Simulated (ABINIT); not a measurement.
Write the native input for ABINIT 10.8.3 (patched build) that does the following.

| Quantity | Value |
| --- | --- |
| Task | single point |
| Functional | PBE |
| Potentials or basis | JTH PAW PBE v2.0 |
| Cutoff | 680 eV |
| k mesh | 6 × 6 × 6 |
| Occupations | fermi-dirac, width 0.05 eV |
| Spin | collinear spin, ferromagnetic start |
| Starting moments | [4.0, 0.0] μB |
| Fine-grid cutoff | 1278.94 eV |
| Exchange and correlation inside the PAW spheres | full angular mesh (pawxcdev 0, this build's default; the released program takes 1) |

HoSb:

```
CELL_PARAMETERS angstrom
0.00000 3.06500 3.06500
3.06500 0.00000 3.06500
3.06500 3.06500 0.00000
ATOMIC_POSITIONS crystal
Ho 0.00000 0.00000 0.00000
Sb 0.50000 0.50000 0.50000
```

The input as run:

run.abi

```
# Pseudopotentials
pp_dirpath "./"
pseudos "Ho.GGA_PBE-JTH.xml, Sb.GGA_PBE-JTH.xml"

# Structure
acell 4.3345645687 4.3345645687 4.3345645687 Angstrom
rprim
     0.0000000000     0.7071067812     0.7071067812
     0.7071067812     0.0000000000     0.7071067812
     0.7071067812     0.7071067812     0.0000000000
ntypat 2
znucl 67 51
natom 2
typat 1 2
xred
     0.0000000000     0.0000000000     0.0000000000
     0.5000000000     0.5000000000     0.5000000000

# Plane-wave basis
ecut 25.0
pawecutdg 47.0

# k points
kptopt 1
ngkpt 6 6 6
nshiftk 1
shiftk 0.0 0.0 0.0

# Exchange and correlation
ixc 11

# Bands and occupations
nband 26
occopt 3
tsmear 0.05 eV

# Spin
nsppol 2
spinat
     0.0000000000     0.0000000000     4.0000000000
     0.0000000000     0.0000000000     0.0000000000

# SCF cycle
nstep 100
tolvrs 1.0e-9

# Output
iomode 3
prtwf 0
prtden 0
prteig 0
prtebands 0
enunit 1
prtvol 2
```

Potentials or basis: JTH PAW PBE v2.0.

Command:

```bash
$ abinit run.abi > log 2>&1
```

It gave:

```json
{"Pressure": "3.3 GPa", "Band gap on the k mesh": "none (metal or under the smearing width)", "Net moment": "3.74 μB per cell", "Site moments": "Ho +3.67; Sb +0.02 μB", "Valence electrons inside the program's atomic spheres": "Ho 18.65; Sb 12.61"}
```

Caveat: the magnetic or orbital state may not be the lowest; spin-orbit coupling is left out, which moves the levels of the heavy elements; without U or exact exchange the f levels are misplaced, which can close gaps and shift moments and volumes.

Wall time 5.1 min on 1 thread of Arm Neoverse V2 (shared host), peak memory 0.24 GiB.
